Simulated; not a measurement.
# ErSF with different potentials

System: ErSF, a cell derived from the structure in space group 129 by a strain and random displacements, 6 atoms in the cell.

```
F S Er
1.0
     3.60856   -0.01778   -0.06969
    -0.01778    3.67007   -0.03748
    -0.12675   -0.06816    6.52622
F S Er
2 2 2
Direct
  0.94804 0.60706 0.83832
  0.41035 0.09290 0.81621
  0.42852 0.59039 0.47190
  0.93703 0.08789 0.17338
  0.42525 0.57738 0.05416
  0.93761 0.08098 0.59482
```

All runs use PBE; k-mesh 3×3×2 Γ-centred; Fermi–Dirac smearing of 0.15 eV; no spin polarisation; no spin–orbit coupling. The program's pressures include its basis correction.

```json
{"run": "built-in PAW soft set 1, 420 eV", "pressure (GPa)": "18.15", "Fx on F1 (eV/Å)": "-0.984"}
{"run": "built-in PAW hard set, 700 eV", "pressure (GPa)": "18.15", "Fx on F1 (eV/Å)": "-0.987"}
{"run": "unnamed code hand-made PAW, 1050 eV", "pressure (GPa)": "18.20", "Fx on F1 (eV/Å)": "-0.988"}
```

Problem. What does the all-electron calculation give for these quantities?

Solution. All-electron LAPW, inner shells by Dirac's equation: pressure 18.16 GPa, Fx on F1 -0.987 eV/Å. All forces:

| atom | Fx (eV/Å) | Fy (eV/Å) | Fz (eV/Å) |
| --- | --- | --- | --- |
| F1 | -0.987 | -0.425 | -0.832 |
| F2 | 1.018 | 0.049 | 0.435 |
| S3 | 0.067 | -0.346 | -0.513 |
| S4 | -0.177 | -0.051 | 0.865 |
| Er5 | 0.699 | 0.346 | 0.190 |
| Er6 | -0.619 | 0.427 | -0.145 |

The k-mesh is coarse, so these values belong to this mesh and can lie far from the converged ones. The open f shell is treated without spin here, so this is a model state and not the ground state.
